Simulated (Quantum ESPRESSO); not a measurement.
# Nb (Fm-3m) in Quantum ESPRESSO: settings compared

The runs below take Nb through band structure, single point, equation of state, with PBEsol, LDA.

Everything below comes from runs of Quantum ESPRESSO 7.5. Logs are shortened: lines on timing, memory, paths and dates and some standing lists are left out, and cuts for length are marked.

### 1 Starting point

The structure is cubic, space group Fm-3m (No. 225). The conventional cell has a = 4.230 Å, b = 4.230 Å, c = 4.230 Å, α = 90.00°, β = 90.00°, γ = 90.00°. Nb (site symmetry m-3m) is surrounded by 12 Nb at 2.99 Å.

This isn't the form of Nb at room conditions, which is bcc.

### 2 Band structure, PBEsol

The input, pw.in:

```
&CONTROL
  calculation = 'scf'
  prefix = 'pwscf'
  outdir = './tmp'
  pseudo_dir = './pseudo'
  tprnfor = .true.
  tstress = .true.
  disk_io = 'low'
/
&SYSTEM
  ibrav = 0
  nat = 1
  ntyp = 1
  ecutwfc = 45
  ecutrho = 360
  nbnd = 12
  occupations = 'smearing'
  smearing = 'fd'
  degauss = 0.00367493
/
&ELECTRONS
  conv_thr = 2d-10
  electron_maxstep = 120
  mixing_beta = 0.5
/
ATOMIC_SPECIES
Nb    92.9064 nb_pbesol_v1.uspp.F.UPF
CELL_PARAMETERS angstrom
   0.0000000000    2.1150000000    2.1150000000
   2.1150000000    0.0000000000    2.1150000000
   2.1150000000    2.1150000000    0.0000000000
ATOMIC_POSITIONS crystal
Nb     0.0000000000    0.0000000000    0.0000000000
K_POINTS automatic
11 11 11 0 0 0
```

The input, bands.in:

```
&CONTROL
  calculation = 'bands'
  prefix = 'pwscf'
  outdir = './tmp'
  pseudo_dir = './pseudo'
  disk_io = 'low'
  verbosity = 'high'
/
&SYSTEM
  ibrav = 0
  nat = 1
  ntyp = 1
  ecutwfc = 45
  ecutrho = 360
  nbnd = 12
  occupations = 'smearing'
  smearing = 'fd'
  degauss = 0.00367493
/
&ELECTRONS
  conv_thr = 1d-08
  electron_maxstep = 120
  mixing_beta = 0.5
  diago_full_acc = .true.
  startingwfc = 'random'
/
ATOMIC_SPECIES
Nb    92.9064 nb_pbesol_v1.uspp.F.UPF
CELL_PARAMETERS angstrom
   0.0000000000    2.1150000000    2.1150000000
   2.1150000000    0.0000000000    2.1150000000
   2.1150000000    2.1150000000    0.0000000000
ATOMIC_POSITIONS crystal
Nb     0.0000000000    0.0000000000    0.0000000000
K_POINTS crystal
60
 0.0000000000  0.0000000000  0.0000000000 1
 0.0625000000  0.0000000000  0.0625000000 1
 0.1250000000  0.0000000000  0.1250000000 1
 0.1875000000  0.0000000000  0.1875000000 1
 0.2500000000  0.0000000000  0.2500000000 1
 0.3125000000  0.0000000000  0.3125000000 1
 0.3750000000  0.0000000000  0.3750000000 1
 0.4375000000  0.0000000000  0.4375000000 1
 0.5000000000  0.0000000000  0.5000000000 1
 0.5000000000  0.0625000000  0.5625000000 1
 0.5000000000  0.1250000000  0.6250000000 1
 0.5000000000  0.1875000000  0.6875000000 1
 0.5000000000  0.2500000000  0.7500000000 1
 0.4375000000  0.3125000000  0.7500000000 1
 0.3750000000  0.3750000000  0.7500000000 1
 0.3375000000  0.3375000000  0.6750000000 1
 0.3000000000  0.3000000000  0.6000000000 1
 0.2625000000  0.2625000000  0.5250000000 1
 0.2250000000  0.2250000000  0.4500000000 1
 0.1875000000  0.1875000000  0.3750000000 1
 0.1500000000  0.1500000000  0.3000000000 1
 0.1125000000  0.1125000000  0.2250000000 1
 0.0750000000  0.0750000000  0.1500000000 1
 0.0375000000  0.0375000000  0.0750000000 1
 0.0000000000  0.0000000000  0.0000000000 1
 0.0625000000  0.0625000000  0.0625000000 1
 0.1250000000  0.1250000000  0.1250000000 1
 0.1875000000  0.1875000000  0.1875000000 1
 0.2500000000  0.2500000000  0.2500000000 1
 0.3125000000  0.3125000000  0.3125000000 1
 0.3750000000  0.3750000000  0.3750000000 1
 0.4375000000  0.4375000000  0.4375000000 1
 0.5000000000  0.5000000000  0.5000000000 1
 0.5250000000  0.4500000000  0.5250000000 1
 0.5500000000  0.4000000000  0.5500000000 1
 0.5750000000  0.3500000000  0.5750000000 1
 0.6000000000  0.3000000000  0.6000000000 1
 0.6250000000  0.2500000000  0.6250000000 1
 0.5833333333  0.2500000000  0.6666666667 1
 0.5416666667  0.2500000000  0.7083333333 1
 0.5000000000  0.2500000000  0.7500000000 1
 0.5000000000  0.2857142857  0.7142857143 1
 0.5000000000  0.3214285714  0.6785714286 1
 0.5000000000  0.3571428571  0.6428571429 1
 0.5000000000  0.3928571429  0.6071428571 1
 0.5000000000  0.4285714286  0.5714285714 1
 0.5000000000  0.4642857143  0.5357142857 1
 0.5000000000  0.5000000000  0.5000000000 1
 0.4821428571  0.4821428571  0.5357142857 1
 0.4642857143  0.4642857143  0.5714285714 1
 0.4464285714  0.4464285714  0.6071428571 1
 0.4285714286  0.4285714286  0.6428571429 1
 0.4107142857  0.4107142857  0.6785714286 1
 0.3928571429  0.3928571429  0.7142857143 1
 0.3750000000  0.3750000000  0.7500000000 1
 0.6250000000  0.2500000000  0.6250000000 1
 0.5937500000  0.1875000000  0.5937500000 1
 0.5625000000  0.1250000000  0.5625000000 1
 0.5312500000  0.0625000000  0.5312500000 1
 0.5000000000  0.0000000000  0.5000000000 1
```

Potentials or basis: GBRV 1.5 PBEsol.

On the command line:

```sh
> OMP_NUM_THREADS=1 mpirun -n 2 pw.x -nk 2 -in pw.in > pw.out
> OMP_NUM_THREADS=1 mpirun -n 2 pw.x -nk 2 -in bands.in > bands.out
```

pw.out:

```text
This program is part of the open-source Quantum ESPRESSO suite
     for quantum simulation of materials; please cite
[... 6 lines left out ...]
     using ibrav=0 with symmetry is DISCOURAGED, use correct ibrav instead

     K-points division:     npool     =       2
     Subspace diagonalization in iterative solution of the eigenvalue problem:
     a serial algorithm will be used

     G-vector sticks info
     --------------------
     sticks:   dense  smooth     PW     G-vecs:    dense   smooth      PW
     Sum         793     397    127                14649     5161     965

     Using Slab Decomposition

     bravais-lattice index     =            0
     lattice parameter (alat)  =       5.6523  a.u.
     unit-cell volume          =     127.6902 (a.u.)^3
     number of atoms/cell      =            1
     number of atomic types    =            1
     number of electrons       =        13.00
     number of Kohn-Sham states=           12
     kinetic-energy cutoff     =      45.0000  Ry
     charge density cutoff     =     360.0000  Ry
     scf convergence threshold =      2.0E-10
     mixing beta               =       0.5000
     number of iterations used =            8  plain     mixing
     Exchange-correlation= SLA  PW   PSX  PSC
                           (   1   4  10   8   0   0   0)

     celldm(1)=   5.652287  celldm(2)=   0.000000  celldm(3)=   0.000000
     celldm(4)=   0.000000  celldm(5)=   0.000000  celldm(6)=   0.000000

     crystal axes: (cart. coord. in units of alat)
               a(1) = (   0.000000   0.707107   0.707107 )
               a(2) = (   0.707107   0.000000   0.707107 )
               a(3) = (   0.707107   0.707107   0.000000 )

     reciprocal axes: (cart. coord. in units 2 pi/alat)
               b(1) = ( -0.707107  0.707107  0.707107 )
               b(2) = (  0.707107 -0.707107  0.707107 )
               b(3) = (  0.707107  0.707107 -0.707107 )

     PseudoPot. # 1 for Nb read from file:
     nb_pbesol_v1.uspp.F.UPF
     Pseudo is Ultrasoft + core correction, Zval = 13.0
     Generated by new atomic code, or converted to UPF format
     Using radial grid of  887 points,  6 beta functions with:
                l(1) =   0
                l(2) =   0
                l(3) =   1
                l(4) =   1
                l(5) =   2
                l(6) =   2
     Q(r) pseudized with  6 coefficients,  rinner =    1.000   1.000   1.000
                                                       1.000   1.000

     atomic species   valence    mass     pseudopotential
     Nb               13.00    92.90640     Nb( 1.00)

     48 Sym. Ops., with inversion, found

   Cartesian axes

     site n.     atom                  positions (alat units)
         1        Nb     tau(   1) = (   0.0000000   0.0000000   0.0000000  )

     number of k points=    56  Fermi-Dirac smearing, width (Ry)=  0.0037
                       cart. coord. in units 2pi/alat
        k(    1) = (   0.0000000   0.0000000   0.0000000), wk =   0.0015026
        k(    2) = (   0.0642824   0.0642824  -0.0642824), wk =   0.0120210
        k(    3) = (   0.1285649   0.1285649  -0.1285649), wk =   0.0120210
        k(    4) = (   0.1928473   0.1928473  -0.1928473), wk =   0.0120210
        k(    5) = (   0.2571297   0.2571297  -0.2571297), wk =   0.0120210
        k(    6) = (   0.3214122   0.3214122  -0.3214122), wk =   0.0120210
[... 48 lines left out ...]
        k(   55) = (  -0.0642824  -0.4499770   0.7071068), wk =   0.0360631
        k(   56) = (   0.0000000  -0.3856946   0.6428243), wk =   0.0360631

     Dense  grid:    14649 G-vectors     FFT dimensions: (  36,  36,  36)

     Smooth grid:     5161 G-vectors     FFT dimensions: (  25,  25,  25)

     Check: negative core charge=   -0.000001

     Initial potential from superposition of free atoms

     starting charge      12.9975, renormalised to      13.0000
     Starting wfcs are   13 randomized atomic wfcs

     Self-consistent Calculation

     iteration #  1     ecut=    45.00 Ry     beta= 0.50
[... 41 lines left out ...]

   -37.3361 -13.7861 -13.3172 -13.0672  14.2970  16.1921  16.6083  18.1587
    19.5883  22.7370  29.5286  31.9458

          k = 0.0000-0.2571 0.2571 (   644 PWs)   bands (ev):

   -37.3811 -13.5953 -13.2146 -13.0174  13.5582  15.9948  17.2143  18.5401
    18.5905  21.4993  30.4581  33.0194

          k = 0.3857 0.0000-0.0000 (   648 PWs)   bands (ev):

   -37.3635 -13.5938 -13.1820 -13.1820  13.4861  15.0598  17.7970  19.3931
    19.3931  20.8679  32.8954  33.1719

          k = 0.4500 0.0643-0.0643 (   646 PWs)   bands (ev):
[... 36 lines left out ...]
   -37.2606 -13.9263 -13.4944 -13.3018  13.7737  14.5609  18.3908  20.3825
    21.9832  24.6960  26.6667  30.5514

          k =-0.0000-0.5143 0.5143 (   660 PWs)   bands (ev):

   -37.2619 -13.8155 -13.6523 -13.2551  14.2551  15.1406  17.4977  19.7225
    21.3630  25.1876  27.0348  29.8001

          k = 0.6428-0.0000 0.0000 (   652 PWs)   bands (ev):

   -37.2601 -14.0118 -13.3489 -13.3489  13.2140  13.9521  20.4246  21.7416
    22.1476  22.1476  28.6521  28.6521

          k =-0.0000-0.6428 0.6428 (   648 PWs)   bands (ev):

   -37.2550 -14.0057 -13.4007 -13.3445  13.3197  14.0577  19.8034  21.4099
    22.2604  23.4506  27.6295  28.9229

          k = 0.2571 0.1286 0.0000 (   645 PWs)   bands (ev):

   -37.4192 -13.4027 -13.1064 -13.0209  12.7423  16.0456  17.6656  18.2717
    18.8271  20.5115  31.2743  32.2143

          k = 0.3214 0.1928-0.0643 (   642 PWs)   bands (ev):

   -37.3720 -13.6443 -13.1920 -13.0595  13.6303  15.8666  17.1064  18.3416
    19.4206  21.4215  30.2709  32.8473

          k = 0.3857 0.2571-0.1286 (   643 PWs)   bands (ev):
[... 26 lines left out ...]
   -37.2809 -13.9135 -13.4685 -13.2029  14.7860  15.4513  16.9094  18.5694
    21.3528  24.6773  26.8189  31.1964

          k =-0.0643-0.3214 0.4500 (   653 PWs)   bands (ev):

   -37.2972 -13.8491 -13.4577 -13.1579  14.9323  15.7161  16.2904  18.6656
    20.5030  23.8916  28.5218  31.1813

          k = 0.0000-0.2571 0.3857 (   643 PWs)   bands (ev):

   -37.3312 -13.7527 -13.3535 -13.1019  14.5410  15.6937  16.4047  18.8311
    19.5042  22.7865  29.9841  32.2900

          k = 0.5143 0.1286 0.0000 (   656 PWs)   bands (ev):

   -37.2951 -13.8562 -13.3398 -13.2718  13.8842  14.5976  17.8099  20.4726
    20.8405  22.5153  29.8231  30.5912

          k =-0.1286-0.5143 0.6428 (   658 PWs)   bands (ev):

   -37.2717 -13.8905 -13.4569 -13.2977  14.0913  14.8073  17.5364  20.0211
    21.7274  24.1384  27.7615  30.2559

          k =-0.0643-0.4500 0.5785 (   656 PWs)   bands (ev):

   -37.2635 -13.8309 -13.6039 -13.2785  14.4475  15.2425  17.0940  19.4225
    21.6430  25.6726  26.5372  30.1814

          k = 0.0000-0.3857 0.5143 (   657 PWs)   bands (ev):

   -37.2730 -13.7663 -13.6565 -13.2240  15.0117  15.5174  16.4068  19.0707
    20.9737  24.7183  28.8325  29.0992

          k =-0.0643-0.5785 0.7071 (   656 PWs)   bands (ev):

   -37.2596 -13.9665 -13.4049 -13.3521  13.5384  14.2509  18.9804  21.0095
    22.1498  23.7063  28.3187  28.5988

          k =-0.0000-0.5143 0.6428 (   654 PWs)   bands (ev):
[... 11 lines left out ...]
   -37.2676 -13.8161 -13.5850 -13.2846  14.8625  15.5304  16.3251  19.1567
    21.5551  25.3732  27.3010  30.0434

          k =-0.0643-0.4500 0.7071 (   658 PWs)   bands (ev):

   -37.2581 -13.8434 -13.5523 -13.3554  14.3016  15.1169  17.1435  19.6370
    22.1530  25.5448  28.1871  28.2125

          k = 0.0000-0.3857 0.6428 (   666 PWs)   bands (ev):

   -37.2566 -13.7403 -13.6778 -13.3496  14.5803  15.6829  16.4645  19.1364
    22.1533  26.4935  27.1009  28.7385

     the Fermi energy is    17.2016 ev

!    total energy              =    -117.90056742 Ry
     estimated scf accuracy    <          3.5E-11 Ry
     smearing contrib. (-TS)   =      -0.00086757 Ry
     internal energy E=F+TS    =    -117.89969985 Ry

     The total energy is F=E-TS. E is the sum of the following terms:
     one-electron contribution =     -18.21215160 Ry
     hartree contribution      =      15.49834926 Ry
     xc contribution           =     -18.25243067 Ry
     ewald contribution        =     -96.93346683 Ry

     convergence has been achieved in   8 iterations

     Forces acting on atoms (cartesian axes, Ry/au):

     atom    1 type  1   force =     0.00000000    0.00000000    0.00000000

     Total force =     0.000000     Total SCF correction =     0.000000

     Computing stress (Cartesian axis) and pressure

          total   stress  (Ry/bohr**3)                   (kbar)     P=      -78.67
  -0.00053482  -0.00000000  -0.00000000          -78.67       -0.00       -0.00
   0.00000000  -0.00053482  -0.00000000            0.00      -78.67       -0.00
  -0.00000000   0.00000000  -0.00053482           -0.00        0.00      -78.67

=------------------------------------------------------------------------------=
   JOB DONE.
=------------------------------------------------------------------------------=
```

Run time: 6.4 s. Hardware: 2 MPI ranks of Arm Neoverse V2, shared host; peak memory 0.18 GiB.

What came out:

* Free energy: -1604.1189 eV
* Pressure: -7.9 GPa
* Band gap on the k mesh: none (metal or under the smearing width)

Levels at the corners of the path, in eV from the Fermi level:
```
point  band 3  band 4  band 5  band 6  band 7  band 8  band 9  band 10
    Γ  -30.14  -30.14   -6.22    0.09    0.09    0.09    2.65     2.65
    X  -30.56  -30.56   -4.04   -3.30    3.51    4.59    5.18     5.18
    W  -30.91  -30.58   -2.64   -1.12   -1.12    1.84    5.19     9.94
    K  -30.82  -30.47   -3.09   -2.21    0.54    2.73    4.31     8.24
    Γ  -30.14  -30.14   -6.22    0.09    0.09    0.09    2.65     2.65
    L  -30.30  -30.30   -3.83   -0.10   -0.10    1.32    4.62     4.62
    U  -30.82  -30.47   -3.09   -2.21    0.54    2.73    4.31     8.24
    W  -30.91  -30.58   -2.64   -1.12   -1.12    1.84    5.19     9.94
    L  -30.30  -30.30   -3.83   -0.10   -0.10    1.32    4.62     4.62
    K  -30.82  -30.47   -3.09   -2.21    0.54    2.73    4.31     8.24
    U  -30.82  -30.47   -3.09   -2.21    0.54    2.73    4.31     8.24
    X  -30.56  -30.56   -4.04   -3.30    3.51    4.59    5.18     5.18
```

### 3 Single point, LDA, 17.79 Å³/atom

pw.in, as its differences from that of step 2:

```diff
@@ -7,3 +7,3 @@
   tstress = .true.
-  disk_io = 'low'
+  disk_io = 'nowf'
 /
@@ -26,7 +26,7 @@
 ATOMIC_SPECIES
-Nb    92.9064 nb_pbesol_v1.uspp.F.UPF
+Nb    92.9064 nb_lda_v1.uspp.F.UPF
 CELL_PARAMETERS angstrom
-   0.0000000000    2.1150000000    2.1150000000
-   2.1150000000    0.0000000000    2.1150000000
-   2.1150000000    2.1150000000    0.0000000000
+   0.0000000000    2.0718246199    2.0718246199
+   2.0718246199    0.0000000000    2.0718246199
+   2.0718246199    2.0718246199    0.0000000000
 ATOMIC_POSITIONS crystal
```

Potentials or basis: GBRV 1.5 LDA.

On the command line:

```sh
> OMP_NUM_THREADS=1 mpirun -n 2 pw.x -nk 2 -in pw.in > pw.out
```

Wall time 3.4 s (2 MPI ranks of Arm Neoverse V2, shared host); peak memory 0.18 GiB.

The run converged. Its results:

```
Free energy            : -1606.3805 eV
Pressure               : -1.4 GPa
Band gap on the k mesh : none (metal or under the smearing width)
```

### 4 Single point, LDA, 18.16 Å³/atom

pw.in, as its differences from that of step 3:

```diff
@@ -28,5 +28,5 @@
 CELL_PARAMETERS angstrom
-   0.0000000000    2.0718246199    2.0718246199
-   2.0718246199    0.0000000000    2.0718246199
-   2.0718246199    2.0718246199    0.0000000000
+   0.0000000000    2.0864154149    2.0864154149
+   2.0864154149    0.0000000000    2.0864154149
+   2.0864154149    2.0864154149    0.0000000000
 ATOMIC_POSITIONS crystal
```

On the command line:

```sh
> OMP_NUM_THREADS=1 mpirun -n 2 pw.x -nk 2 -in pw.in > pw.out
```

It took 3.4 s on 2 MPI ranks of Arm Neoverse V2, shared host; peak memory 0.18 GiB.

Results (log left out):

- Free energy: -1606.3735 eV
- Pressure: -5.1 GPa
- Band gap on the k mesh: none (metal or under the smearing width)

### 5 Single point, LDA, 18.54 Å³/atom

pw.in, as its differences from that of step 4:

```diff
@@ -28,5 +28,5 @@
 CELL_PARAMETERS angstrom
-   0.0000000000    2.0864154149    2.0864154149
-   2.0864154149    0.0000000000    2.0864154149
-   2.0864154149    2.0864154149    0.0000000000
+   0.0000000000    2.1008049414    2.1008049414
+   2.1008049414    0.0000000000    2.1008049414
+   2.1008049414    2.1008049414    0.0000000000
 ATOMIC_POSITIONS crystal
```

On the command line:

```sh
> OMP_NUM_THREADS=1 mpirun -n 2 pw.x -nk 2 -in pw.in > pw.out
```

Wall time 3.4 s (2 MPI ranks of Arm Neoverse V2, shared host); peak memory 0.18 GiB.

It converged, with:

```
Free energy            : -1606.3582 eV
Pressure               : -8.4 GPa
Band gap on the k mesh : none (metal or under the smearing width)
```

### 6 Single point, LDA, 18.92 Å³/atom

pw.in, as its differences from that of step 5:

```diff
@@ -28,5 +28,5 @@
 CELL_PARAMETERS angstrom
-   0.0000000000    2.1008049414    2.1008049414
-   2.1008049414    0.0000000000    2.1008049414
-   2.1008049414    2.1008049414    0.0000000000
+   0.0000000000    2.1150000000    2.1150000000
+   2.1150000000    0.0000000000    2.1150000000
+   2.1150000000    2.1150000000    0.0000000000
 ATOMIC_POSITIONS crystal
```

Potentials or basis: GBRV 1.5 LDA.

On the command line:

```sh
> OMP_NUM_THREADS=1 mpirun -n 2 pw.x -nk 2 -in pw.in > pw.out
```

Wall time 3.4 s (2 MPI ranks of Arm Neoverse V2, shared host); peak memory 0.18 GiB.

Results (log left out):

* Free energy: -1606.3355 eV
* Pressure: -11.4 GPa
* Band gap on the k mesh: none (metal or under the smearing width)

### 7 Single point, LDA, 19.30 Å³/atom

pw.in, as its differences from that of step 6:

```diff
@@ -28,5 +28,5 @@
 CELL_PARAMETERS angstrom
-   0.0000000000    2.1150000000    2.1150000000
-   2.1150000000    0.0000000000    2.1150000000
-   2.1150000000    2.1150000000    0.0000000000
+   0.0000000000    2.1290070307    2.1290070307
+   2.1290070307    0.0000000000    2.1290070307
+   2.1290070307    2.1290070307    0.0000000000
 ATOMIC_POSITIONS crystal
```

On the command line:

```sh
> OMP_NUM_THREADS=1 mpirun -n 2 pw.x -nk 2 -in pw.in > pw.out
```

Run time: 3.4 s. Hardware: 2 MPI ranks of Arm Neoverse V2, shared host; peak memory 0.18 GiB.

The run converged. Its results:

```
Free energy            : -1606.3062 eV
Pressure               : -14.1 GPa
Band gap on the k mesh : none (metal or under the smearing width)
```

### 8 Single point, LDA, 19.68 Å³/atom

pw.in, as its differences from that of step 7:

```diff
@@ -28,5 +28,5 @@
 CELL_PARAMETERS angstrom
-   0.0000000000    2.1290070307    2.1290070307
-   2.1290070307    0.0000000000    2.1290070307
-   2.1290070307    2.1290070307    0.0000000000
+   0.0000000000    2.1428321391    2.1428321391
+   2.1428321391    0.0000000000    2.1428321391
+   2.1428321391    2.1428321391    0.0000000000
 ATOMIC_POSITIONS crystal
```

On the command line:

```sh
> OMP_NUM_THREADS=1 mpirun -n 2 pw.x -nk 2 -in pw.in > pw.out
```

Wall time 3.5 s (2 MPI ranks of Arm Neoverse V2, shared host); peak memory 0.18 GiB.

It converged, with:

* Free energy: -1606.2708 eV
* Pressure: -16.5 GPa
* Band gap on the k mesh: none (metal or under the smearing width)

### 9 Single point, LDA, 20.06 Å³/atom

pw.in, as its differences from that of step 8:

```diff
@@ -28,5 +28,5 @@
 CELL_PARAMETERS angstrom
-   0.0000000000    2.1428321391    2.1428321391
-   2.1428321391    0.0000000000    2.1428321391
-   2.1428321391    2.1428321391    0.0000000000
+   0.0000000000    2.1564811194    2.1564811194
+   2.1564811194    0.0000000000    2.1564811194
+   2.1564811194    2.1564811194    0.0000000000
 ATOMIC_POSITIONS crystal
```

Potentials or basis: GBRV 1.5 LDA.

On the command line:

```sh
> OMP_NUM_THREADS=1 mpirun -n 2 pw.x -nk 2 -in pw.in > pw.out
```

Run time: 3.6 s. Hardware: 2 MPI ranks of Arm Neoverse V2, shared host; peak memory 0.18 GiB.

It converged, with:

- Free energy: -1606.2299 eV
- Pressure: -18.6 GPa
- Band gap on the k mesh: none (metal or under the smearing width)

### 10 Equation of state, LDA

No new run: the results of the series are fitted here.

What came out:

* Equilibrium volume: 17.68 Å³/atom (rough: see the caveat)
* Bulk modulus: 185 GPa (rough)

Energy against volume, from the lowest point:
```tsv
volume (Å³/atom)	energy (meV/atom)
17.786	0.00
18.165	7.04
18.543	22.35
18.922	44.98
19.300	74.37
19.679	109.76
20.057	150.62
```

Caveat: the minimum lies near or beyond the end of the volumes run.
